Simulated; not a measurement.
Cancellation of cutoff errors in AlGa$_{3}$N$_{4}$

Computed with DFT PBE, scalar-relativistic, plane waves, PAW.

```
CELL_PARAMETERS angstrom
4.47169 0.00000 0.00000
0.00000 4.47169 0.00000
0.00000 0.00000 4.47169
ATOMIC_POSITIONS crystal
Al 0.00000 0.00000 0.00000
Ga 0.50000 0.50000 0.00000
Ga 0.50000 0.00000 0.50000
Ga 0.00000 0.50000 0.50000
N 0.75571 0.75571 0.24429
N 0.75571 0.24429 0.75571
N 0.24429 0.75571 0.75571
N 0.24429 0.24429 0.24429
```

```
Γ-centred k-mesh : 6×6×6
occupation rule  : Gaussian smearing, 0.02 eV
spin treatment   : unpolarised
```

A second cell has all atoms moved and the lattice slightly strained:

```yaml
crystal:
  lattice:
    - [4.41181, -0.00622, -0.02419]
    - [-0.00622, 4.40925, -0.00987]
    - [-0.02419, -0.00987, 4.40665]
  atoms:
    - { symbol: Al, position: [0.01353, 0.95565, 0.01846] }
    - { symbol: Ga, position: [0.53160, 0.51574, 0.00797] }
    - { symbol: Ga, position: [0.48413, 0.00425, 0.46357] }
    - { symbol: Ga, position: [0.97246, 0.50474, 0.47063] }
    - { symbol: N, position: [0.78460, 0.74961, 0.27971] }
    - { symbol: N, position: [0.73750, 0.24773, 0.77164] }
    - { symbol: N, position: [0.24626, 0.76362, 0.72928] }
    - { symbol: N, position: [0.24203, 0.26422, 0.24167] }
```

It ran on a 6×6×6 mesh. Both were run at several values of the cutoff; energies per atom at zero smearing, errors against the largest value (600 eV), which isn't proved converged itself.

| cutoff | error, first cell (meV) | error, second cell (meV) |
| --- | --- | --- |
| 200 eV | 4901.07 | 4891.44 |
| 250 eV | 985.51 | 1031.94 |
| 300 eV | 171.00 | 184.36 |
| 350 eV | 35.49 | 36.70 |
| 420 eV | 3.37 | 3.49 |

Problem. At the largest value the second cell lies 365.75 meV/atom above the first. What is the error of that difference at each value, and where does each quantity come within 1 meV/atom?

Solution. The error of the difference is the second cell's error less the first's:
```csv
cutoff,difference (meV),its error (meV)
200 eV,356.11,-9.64
250 eV,412.18,46.44
300 eV,379.11,13.36
350 eV,366.95,1.21
420 eV,365.87,0.12
```

No value below the largest brings the first cell's total energy within 1 meV/atom, while the difference is there from 420 eV on. Most of the error cancels, by a factor of about 28 in the median. A missing short wave mostly misdescribes the region near each nucleus, which both cells share; what doesn't cancel comes largely from the change of volume and bonding.

6 further runs of this set aren't shown.

Run times: 12 timed runs behind this (PBE single point; inputs of 8 atoms) needed 2 to 24 s of wall time each (median 6.3 s), on 2 threads of Intel Xeon at 2.7 GHz. Launch command: `dft run input.yaml --threads 2 --pin off --max-ram 5120MiB --backend cpu --events-out ev --progress --plain --runs-dir out`. The hosts were shared with other jobs. The program was a development build.
